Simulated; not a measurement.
# Ti2O: how well frozen cores do, part 2 of 2

Does the method matter for Ti2O? The same cell, functional and mesh are run with all-electron LAPW, PAW with frozen cores and all-electron PAW on datasets made for the crystal.

DFT PBEsol; a database cell (COD). «Crystal datasets» are all-electron PAW datasets made for this crystal. The steps go on from the part before.

### 3 PAW with frozen cores

Input file input.yaml:

```yaml
crystal:
  lattice:
    - [2.9193980238, 0.0, 0.0]
    - [-1.4596990119, 2.5282728524, 0.0]
    - [0.0, 0.0, 4.713]
  atoms:
    - { symbol: Ti, position: [0.6666666667, 0.3333333333, 0.27874] }
    - { symbol: Ti, position: [0.3333333333, 0.6666666667, 0.72126] }
    - { symbol: O, position: [0.0, 0.0, 0.0] }
kpoints:
  mp_grid: { grid: [13, 13, 7] }
  band_path:
    path:
      - [0.0, 0.0, 0.0]
      - [0.5, 0.0, 0.0]
      - [0.3333333333, 0.3333333333, 0.0]
      - [0.0, 0.0, 0.0]
      - [0.0, 0.0, 0.5]
      - [0.5, 0.0, 0.5]
      - [0.3333333333, 0.3333333333, 0.5]
      - [0.0, 0.0, 0.5]
      - [0.5, 0.0, 0.5]
    npoints: 14
scf:
  occupations: { method: fermi_dirac, width: 0.05 }
hamiltonian:
  xc: pbesol
  pseudopotentials: { kind: paw }
output:
  forces: true
  stress: true
  eigenvalues: true
  efg: { contact_densities: true }
  populations: true
  bader: true
  dos: { projected: true, de: 0.2, e_range: [-14, 8] }
  write_density: true
  write_potential: true
  elf: true
  volumetric_format: npy
```

The run is started by

```sh
$ dft run input.yaml --threads 1 --pin off --max-ram 4096MiB --backend cpu --events-out ev --progress --plain --runs-dir out
```

Log:

```text
Engine: dft
Pseudopotentials: kind: paw
Pseudopotential: Ti, paw, valence charge 12, recommended cutoff 420 eV (normal)
Pseudopotential: O, paw, valence charge 6, recommended cutoff 420 eV (normal)
Functional definition: PBEsol
  exchange = pbesol_x
  correlation = pbesol_c
Crystal: 3 atoms, lattice volume = 34.787 Å³
Basis set: ecut = 420 eV, 687 PW (Γ), exchange–correlation on 40×40×64 points (8 copies of the dense FFT grid, shifted against one another)
Bands: 19, of which v1, the nominal top of the filled ones, is band 15 counted from 1 (14 counted from 0)
Symmetry: 12 space group operations
Space group: P-3m1 (ITA 164), of the structure as read, at distance tolerance 3.3e-5 Å
k-points: 126 of 1183
Non-local potential: Ti, projectors of the file, l = 0: 3, l = 1: 2, l = 2: 3, l = 3: 1
Non-local potential: O, projectors of the file, l = 0: 2, l = 1: 2, l = 2: 1
PAW form: soft (Blöchl's): semilocal exchange-correlation on the pseudo side does not see the compensation charge
PAW frozen core: Ti, regenerated for the run's functional, and the local potential with it (the file was generated under x = pbe(κ = 0.804, μ = 0.2195149727645171), c = pbe(β = 0.06672455060314922))
PAW frozen core: O, regenerated for the run's functional, and the local potential with it (the file was generated under x = pbe(κ = 0.804, μ = 0.2195149727645171), c = pbe(β = 0.06672455060314922))
PAW one-centre angular grid: Ti, 590 points (default); XC on 64 Gauss nodes
PAW one-centre angular grid: O, 110 points (default); XC on 64 Gauss nodes
Initial density: superposition of atomic densities (neutral atoms: chi_scale 0, normalization atom), corrected by the library's trained network
Initial wavefunctions: pseudopotential atomic-orbital guess
Functional: x = pbesol(κ = 0.804, μ = 0.12345679012345678), c = pbesol(β = 0.046)
SCF iter   1: F=—  HF=-5511.742100 eV  |F-HF|=—  |Δ(HF+E_count)|=         —  Δρ=1.38e-2  dr2=6.71e-2  ethr=1.77e-3  ⟨swp⟩=4.2  Hψ=8946  notcnv=0
preconditioner: auto → none  [metal: Δε(μ)=0.076 eV  Ē_g=8.078 eV  σ=0.050 eV  W_gap=0.35  n_scr=8 (ndim 8)  ℏωp=23.6 eV  f_vac=0.000  D(μ)=0.83/eV (n_scr^D=2)  sad-step TF]
SCF iter   2: F=—  HF=-5511.730171 eV  |F-HF|=—  |Δ(HF+E_count)|=   1.19e-2  Δρ=6.52e-3  dr2=2.18e-2  ethr=2.24e-4  ⟨swp⟩=2.0  Hψ=3863  notcnv=0
SCF iter   3: F=—  HF=-5511.725462 eV  |F-HF|=—  |Δ(HF+E_count)|=   4.71e-3  Δρ=1.52e-3  dr2=1.36e-3  ethr=7.25e-5  ⟨swp⟩=2.0  Hψ=3656  notcnv=0
SCF iter   4: F=—  HF=-5511.725118 eV  |F-HF|=—  |Δ(HF+E_count)|=   3.44e-4  Δρ=4.16e-4  dr2=4.91e-5  ethr=4.54e-6  ⟨swp⟩=2.0  Hψ=3747  notcnv=0
SCF iter   5: F=—  HF=-5511.725099 eV  |F-HF|=—  |Δ(HF+E_count)|=   1.91e-5  Δρ=1.37e-4  dr2=5.50e-6  ethr=1.64e-7  ⟨swp⟩=2.0  Hψ=3720  notcnv=0
SCF iter   6: F=-5511.725098 eV  HF=-5511.725098 eV  |F-HF|=1.47e-7  |Δ(HF+E_count)|=   3.35e-7  Δρ=2.93e-5  dr2=8.31e-8  ethr=3.33e-10  ⟨swp⟩=5.9  Hψ=15031  notcnv=0
SCF 1 converged in 6 iterations: F = -5511.725098 eV  dr2 = 8.31e-8
NSCF: frozen V_eff on 113 k-points
SCF converged after 6 iterations
Free energy (F): -5511.725098 eV
Harris-Foulkes:  -5511.725098 eV  (|F-HF|=1.47e-7)
Internal energy: -5511.717806 eV  (E = F + TS)
E sigma→0 (E₀):  -5511.721452 eV
Entropy (-TS):   -0.007293 eV (-2.431 meV/atom)
Fermi energy:    16.017075 eV
--- Per-component energies (eV) ---
  E_band       = -237.032024
  E_kinetic    = 725.287608
  E_local      = -1665.429199  (includes V_loc(G=0)·N_el)
  E_nonlocal   = 65.836711
  E_hartree    = 677.055777
  E_xc         = -269.141229
  E_vxc        = -340.444739  (∫ρ·V_xc dr)
  E_paw        = -2197.287605  (= ΣΔE_a)
  E_vpaw       = -376.392696  (= ΣTr[D̂ρ^β])
  E_aug_tail   = 0.002618  (compensation charges beyond the density's cutoff)
  E_ewald      = -2848.356544
  E_core_change = 0.314057  (= ΣΔE_core)
  E_smearing   = -0.007293  (= −TS)
  E_closure    = 0.000000  (closes the sum)
  Σ components = -5511.725098   (vs F -5511.725098, Δ=0.00e0)
--- Forces (eV/Å), atoms counted from 1 ---
  atom   1  Ti    -0.00000000     0.00000000    -1.31440777
  atom   2  Ti     0.00000000    -0.00000000     1.31440777
  atom   3  O      0.00000000     0.00000000     0.00000000
  max |Σ_I F_I| component: 2.31e-18 eV/Å
--- Stress (GPa, compression-positive) ---
        2.812193       0.000000      -0.000000
        0.000000       2.812193       0.000000
       -0.000000       0.000000       7.699968
  P = ⅓ Tr σ = 4.4415 GPa (44.415 kbar)
--- PAW observables at the nuclei: V_zz in 10²¹ V/m², potentials from the cell's mean, atoms counted from 1 ---
  atom   1  Ti V_zz =    -0.801389   η = 0.0000   by run symmetry: allowed
            electrostatic potential = -2533.659607 V   contact ρ = 56641.091583 e/Å³
  atom   2  Ti V_zz =    -0.801389   η = 0.0000   by run symmetry: allowed
            electrostatic potential = -2533.659607 V   contact ρ = 56641.091583 e/Å³
  atom   3  O  V_zz =    -0.714624   η = 0.0000   by run symmetry: allowed
            electrostatic potential = -627.332643 V   contact ρ = 2143.064318 e/Å³
--- Band table (eV; the first three rows and the last of 126) ---
  k-point 0: bands = ["-40.8952", "-40.7093", "-17.7523", "-16.9565", "-16.9565", "-16.8448", "-16.8289", "-16.8289", "-4.9996", "8.3492", "10.2184", "10.2184", "12.2697", "15.5634", "16.3484", "16.4374", "16.4374", "16.9314", "16.9314"]
  k-point 1: bands = ["-40.8898", "-40.7149", "-17.7138", "-16.9541", "-16.9541", "-16.8888", "-16.8313", "-16.8313", "-4.9845", "8.2459", "10.2002", "10.2002", "12.5134", "15.3256", "16.4126", "16.4126", "16.6173", "16.9078", "16.9078"]
  k-point 2: bands = ["-40.8762", "-40.7289", "-17.6073", "-17.0076", "-16.9483", "-16.9483", "-16.8371", "-16.8371", "-4.9507", "8.0376", "10.1596", "10.1596", "13.1139", "14.9391", "16.2321", "16.2321", "17.0459", "17.2648", "17.2648"]
  k-point 125: bands = ["-40.7133", "-40.7015", "-17.4892", "-17.4866", "-17.3601", "-17.2292", "-16.9529", "-16.9337", "-4.4290", "8.2562", "8.5920", "9.1112", "14.3253", "15.0922", "15.1231", "17.2558", "17.3806", "17.8323", "18.7835"]
--- Löwdin populations: 3 sites ---
  site symbol       q [e]
     0     Ti     11.5283
     1     Ti     11.5283
     2      O      6.6985
  spilling = 0.008162 (of n_electrons = 30.000000)
--- Bader charges: 3 sites ---
  site symbol  charge [e]  shift [e]
     0     Ti      0.6942     0.0002
     1     Ti      0.6942     0.0002
     2      O     -1.3884     0.0004
  estimated error of the sums over rays = 5.9e-4 e
```

Wall time 34 s (1 thread of Arm Neoverse V2, shared host); peak memory 0.4 GiB.

This run gives: pressure 4.44 GPa; no gap; largest force 1.314 eV/Å; Vzz Ti1 -0.80 (η = 0.00), O3 -0.71 (η = 0.00) (10²¹ V/m²).

| atom | Bader charge (e) | basin volume (Å³) |
| --- | --- | --- |
| Ti1 | +0.69 | 12.34 |
| O3 | -1.39 | 10.11 |

Density in a lattice plane of the grid's cell (edges 2.92 and 4.71 Å, at 0.000 of the third edge), which holds O.

Ten even steps from ' ' (0.15 e/Å³) to '@' (7.61 e/Å³):
```
%%##==..              ..==##
==--::..              ..::--
....                      ..
                            
                            
                            
                            
                            
                            
                            
                            
                            
                            
                            
                            
                            
....                      ..
==--::..              ..::--
%%##==..              ..==##
@@%%++::              ::++%%
```
Columns run along the first of these edges and rows up along the second, over one cell in 14 and 20 even steps from the bottom left corner. Atoms in the plane (fractional): O at (0.00, 0.00).

ELF in the same plane.

Ten even steps from '0' (0.06) to '9' (0.80):
```
57997300037997
99985100015899
99851000001589
65310011100135
21000123210001
11000133310001
33211122211123
55432111112345
77653211123567
88764322234678
77653211123567
55432111112345
33211122211123
11000133310001
21000123210001
65310011100135
99851000001589
99985100015899
57997300037997
25998410148995
```
Columns run along the first of these edges and rows up along the second, over one cell in 14 and 20 even steps from the bottom left corner. Atoms in the plane (fractional): O at (0.00, 0.00).

Both are smooth fields of the valence electrons: close to the nuclei they are not physical.

Maxima of ELF outside the ion cores: 0.85 between the atoms, 1.7 Å from Ti; 0.82 in the shell around O, 0.6 Å from O.

### 4 All-electron PAW on datasets made for the crystal

input.yaml, as its differences from that of step 3:

```diff
@@ -22,3 +22,3 @@
       - [0.5, 0.0, 0.5]
-    npoints: 14
+    npoints: 8
 scf:
@@ -27,3 +27,3 @@
   xc: pbesol
-  pseudopotentials: { kind: paw }
+  pseudopotentials: { kind: all_electron, datasets: crystal }
 output:
@@ -33,8 +33 @@
   efg: { contact_densities: true }
-  populations: true
-  bader: true
-  dos: { projected: true, de: 0.2, e_range: [-14, 8] }
-  write_density: true
-  write_potential: true
-  elf: true
-  volumetric_format: npy
```

The run is started by

```sh
$ dft run input.yaml --threads 1 --pin off --max-ram 4096MiB --backend cpu --events-out ev --progress --plain --runs-dir out
```

Log, shortened:

```text
[...]
band count auto-derived: 25 (N_el = 30.0; filled up to band 15; 19 by the electrons, moments and atoms)
[...]
[... 1 set-up line as earlier in the session ...]
Pseudopotential: Ti, paw, valence charge 12, recommended cutoff 380 eV (normal), Koelling and Harmon's equation, gaussian nucleus
Pseudopotential: O, paw, valence charge 6, recommended cutoff 380 eV (normal), Koelling and Harmon's equation, gaussian nucleus
[... 1 set-up line as earlier in the session ...]
[...]
Crystal: 3 atoms, lattice volume = 34.787 Å³
Basis set: ecut = 380 eV, 579 PW (Γ), exchange–correlation on 40×40×60 points (8 copies of the dense FFT grid, shifted against one another)
Bands: 25, of which v1, the nominal top of the filled ones, is band 15 counted from 1 (14 counted from 0)
[... 2 set-up lines as earlier in the session ...]
k-points: 126 of 1183
[...]
  atom   2  Ti     0.00000000    -0.00000000     1.31551659
  atom   3  O      0.00000000    -0.00000000     0.00000000
[...]
--- Stress (GPa, compression-positive) ---
        2.824790       0.000000      -0.000000
        0.000000       2.824790       0.000000
       -0.000000       0.000000       7.677288
  P = ⅓ Tr σ = 4.4423 GPa (44.423 kbar)
--- PAW observables at the nuclei: V_zz in 10²¹ V/m², potentials from the cell's mean, atoms counted from 1 ---
  atom   1  Ti V_zz =    -0.760234   η = 0.0000   by run symmetry: allowed
            electrostatic potential = -2532.175269 V   contact ρ = 56688.046973 e/Å³
  atom   2  Ti V_zz =    -0.760234   η = 0.0000   by run symmetry: allowed
            electrostatic potential = -2532.175269 V   contact ρ = 56688.046973 e/Å³
  atom   3  O  V_zz =    -0.705502   η = 0.0000   by run symmetry: allowed
            electrostatic potential = -626.561093 V   contact ρ = 2143.584207 e/Å³
--- Band table (eV; the first three rows and the last of 126) ---
[... band rows left out ...]
[...]
```

Run time: 31 s. Hardware: 1 thread of Arm Neoverse V2, shared host; peak memory 0.68 GiB.

Read from it: pressure 4.44 GPa; no gap; largest force 1.316 eV/Å; Vzz Ti1 -0.76 (η = 0.00), O3 -0.71 (η = 0.00) (10²¹ V/m²).

| atom | contact density (e/Å³) |
| --- | --- |
| Ti1 | 56688.05 |
| O3 | 2143.584 |

### 5 Side by side

| method | pressure (GPa) | largest force (eV/Å) | Vzz Ti1 (10²¹ V/m²) | Vzz O3 (10²¹ V/m²) | SCF cycles, by the record's count |
| --- | --- | --- | --- | --- | --- |
| LAPW | 4.44 | 1.316 | – | – | 11 |
| PAW | 4.44 | 1.314 | -0.80 | -0.71 | 6 |
| crystal datasets | 4.44 | 1.316 | -0.76 | -0.71 | 9 |

### 6 Summary of results

What follows sums up all 2 parts.

| quantity | value |
| --- | --- |
| pressure | LAPW 4.44, PAW 4.44, crystal datasets 4.44 GPa |
| gap (LAPW) | none |
| largest force | LAPW 1.316, PAW 1.314, crystal datasets 1.316 eV/Å |
| Bader charges (PAW) | Ti1 +0.69, O3 -1.39 e |
| highest ELF (PAW) | 0.85, 1.71 Å from Ti |

**Reading.** The pressure of 4.4 GPa pushes the cell to expand, with the atoms held in place. Bands cross the Fermi level: the crystal is a metal at this level. Ti 3d carries the largest share, 94 %, of the projected states within 0.3 eV of the Fermi level. The projection holds only the free atom's occupied shells (Ti 4s, Ti 3d, O 2p in this range). The field gradient at Ti1, the largest by crystal datasets, is -0.80 by PAW and -0.76 by crystal datasets (10²¹ V/m²); frozen cores can miss part of the core's response. In pressure, PAW differs from LAPW by less than 0.01 GPa. The forces differ by at most 2 meV/Å in a component, on a largest force of 1.316 eV/Å. The price, with the outputs that each input asks for: 59 s for LAPW against 34 s for PAW, about 1.7 to one.
